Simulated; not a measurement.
Geometry optimisation: input, command and trajectory.

```yaml
crystal:
  lattice:
    - [-2.1157730775, 2.1157730775, 3.3109600571]
    - [2.1157730775, -2.1157730775, 3.3109600571]
    - [2.1157730775, 2.1157730775, -3.3109600571]
  atoms:
    - { symbol: B, position: [0.75, 0.25, 0.5] }
    - { symbol: As, position: [0.0, 0.0, 0.0] }
    - { symbol: O, position: [0.4098395916, 0.305668918, 0.4500611229] }
    - { symbol: O, position: [0.694331082, 0.1443922049, 0.1041706735] }
    - { symbol: O, position: [0.8556077951, 0.9597784687, 0.5499388771] }
    - { symbol: O, position: [0.0402215313, 0.5901604084, 0.8958293265] }
basis:
  ecutwfc: 500
kpoints:
  mp_grid: { grid: [8, 8, 8] }
hamiltonian:
  xc: r2scan
scf:
  occupations: { method: gaussian, width: 0.02 }
output:
  forces: true
  stress: true
  eigenvalues: true
relax:
  adjacent_minimum: "off"
  f_tol: 0.008
  max_steps: 50
  cell: { stress_tol: 0.08, p_target: 12.0 }
```

```bash
dft run input.yaml --threads 1 --pin off --max-ram 2560MiB --backend cpu --events-out ev --progress --plain --runs-dir out
```

All numbers below come from DFT r2SCAN, scalar-relativistic, plane waves, PAW.

Of 7 frames 7 are shown, positions in Å and forces in eV/Å; the SCF threshold varies from step to step. Steps run on the plane waves of an earlier cell, with a Pulay correction in the pressure. The basis is chosen afresh for the last frame, the zero of the energies, and at times for earlier ones too; energy and pressure can step there, also at an unchanged geometry. Where two frames share a geometry here, they differ by under 2 meV/atom and 0.3 GPa. The relaxation lowers the enthalpy F + PV at the target pressure, so the free energy itself can rise.

```xyz
6
Lattice="-2.1158 2.1158 3.3110 2.1158 -2.1158 3.3110 2.1158 2.1158 -3.3110" Properties=species:S:1:pos:R:3:forces:R:3 pbc="T T T" step=1 free_energy_over_end_meV_per_atom=18.81 pressure_GPa=24.23
B     0.0000    2.1158    1.6555    0.0000    0.0000    0.0000
As    0.0000    0.0000    0.0000    0.0000    0.0000    0.0000
O     0.7318    1.1726    0.8789    1.3462    0.3216    0.1411
O    -0.9431    1.3839    2.4321    0.3216   -1.3462   -0.1411
O     1.3839    0.9431    4.1898   -1.3462   -0.3216    0.1411
O     3.0589    0.7318   -0.8789   -0.3216    1.3462   -0.1411
6
Lattice="-2.1090 2.1090 3.3531 2.1090 -2.1090 3.3531 2.1090 2.1090 -3.3531" Properties=species:S:1:pos:R:3:forces:R:3 pbc="T T T" step=2 free_energy_over_end_meV_per_atom=-7.38 pressure_GPa=17.44
B     0.0000    2.1090    1.6765    0.0000    0.0000    0.0000
As    0.0000    0.0000    0.0000    0.0000    0.0000    0.0000
O     0.7559    1.1720    0.8894    0.7613    0.1963    0.1145
O    -0.9370    1.3530    2.4636    0.1963   -0.7613   -0.1145
O     1.3530    0.9370    4.2425   -0.7613   -0.1963    0.1145
O     3.0460    0.7559   -0.8894   -0.1963    0.7613   -0.1145
6
Lattice="-2.0692 2.0692 3.4039 2.0692 -2.0692 3.4039 2.0692 2.0692 -3.4039" Properties=species:S:1:pos:R:3:forces:R:3 pbc="T T T" step=3 free_energy_over_end_meV_per_atom=-3.42 pressure_GPa=12.10
B     0.0000    2.0692    1.7019    0.0000    0.0000    0.0000
As    0.0000    0.0000    0.0000    0.0000    0.0000    0.0000
O     0.8038    1.1570    0.9046    0.0105    0.0271    0.0449
O    -0.9121    1.2653    2.4993    0.0271   -0.0105   -0.0449
O     1.2653    0.9121    4.3085   -0.0105   -0.0271    0.0449
O     2.9813    0.8038   -0.9046   -0.0271    0.0105   -0.0449
6
Lattice="-2.0624 2.0624 3.4160 2.0624 -2.0624 3.4160 2.0624 2.0624 -3.4160" Properties=species:S:1:pos:R:3:forces:R:3 pbc="T T T" step=4 free_energy_over_end_meV_per_atom=-1.45 pressure_GPa=11.97
B     0.0000    2.0624    1.7080    0.0000    0.0000    0.0000
As    0.0000    0.0000    0.0000    0.0000    0.0000    0.0000
O     0.8062    1.1540    0.9093   -0.0166   -0.0205    0.0020
O    -0.9084    1.2562    2.5067   -0.0205    0.0166   -0.0020
O     1.2562    0.9084    4.3252    0.0166    0.0205    0.0020
O     2.9708    0.8062   -0.9093    0.0205   -0.0166   -0.0020
6
Lattice="-2.0544 2.0544 3.4363 2.0544 -2.0544 3.4363 2.0544 2.0544 -3.4363" Properties=species:S:1:pos:R:3:forces:R:3 pbc="T T T" step=5 free_energy_over_end_meV_per_atom=-0.29 pressure_GPa=11.85
B     0.0000    2.0544    1.7181    0.0000    0.0000    0.0000
As    0.0000    0.0000    0.0000    0.0000    0.0000    0.0000
O     0.8069    1.1485    0.9164   -0.0267   -0.0158   -0.0058
O    -0.9060    1.2476    2.5199   -0.0158    0.0267    0.0058
O     1.2476    0.9060    4.3526    0.0267    0.0158   -0.0058
O     2.9604    0.8069   -0.9164    0.0158   -0.0267    0.0058
6
Lattice="-2.0511 2.0511 3.4468 2.0511 -2.0511 3.4468 2.0511 2.0511 -3.4468" Properties=species:S:1:pos:R:3:forces:R:3 pbc="T T T" step=6 free_energy_over_end_meV_per_atom=-0.19 pressure_GPa=12.00
B     0.0000    2.0511    1.7234    0.0000    0.0000    0.0000
As    0.0000    0.0000    0.0000    0.0000    0.0000    0.0000
O     0.8052    1.1457    0.9198    0.0012   -0.0025    0.0006
O    -0.9054    1.2459    2.5270   -0.0025   -0.0012   -0.0006
O     1.2459    0.9054    4.3666   -0.0012    0.0025    0.0006
O     2.9565    0.8052   -0.9198    0.0025    0.0012   -0.0006
6
Lattice="-2.0511 2.0511 3.4468 2.0511 -2.0511 3.4468 2.0511 2.0511 -3.4468" Properties=species:S:1:pos:R:3:forces:R:3 pbc="T T T" step=7 free_energy_over_end_meV_per_atom=0.00 pressure_GPa=12.01
B     0.0000    2.0511    1.7234    0.0000    0.0000    0.0000
As    0.0000    0.0000    0.0000    0.0000    0.0000    0.0000
O     0.8052    1.1457    0.9198    0.0013   -0.0029    0.0007
O    -0.9054    1.2459    2.5270   -0.0029   -0.0013   -0.0007
O     1.2459    0.9054    4.3666   -0.0013    0.0029    0.0007
O     2.9565    0.8052   -0.9198    0.0029    0.0013   -0.0007
```

It took 3.9 min on 1 thread of Arm Neoverse V1, on a shared host, peak memory 0.57 GiB.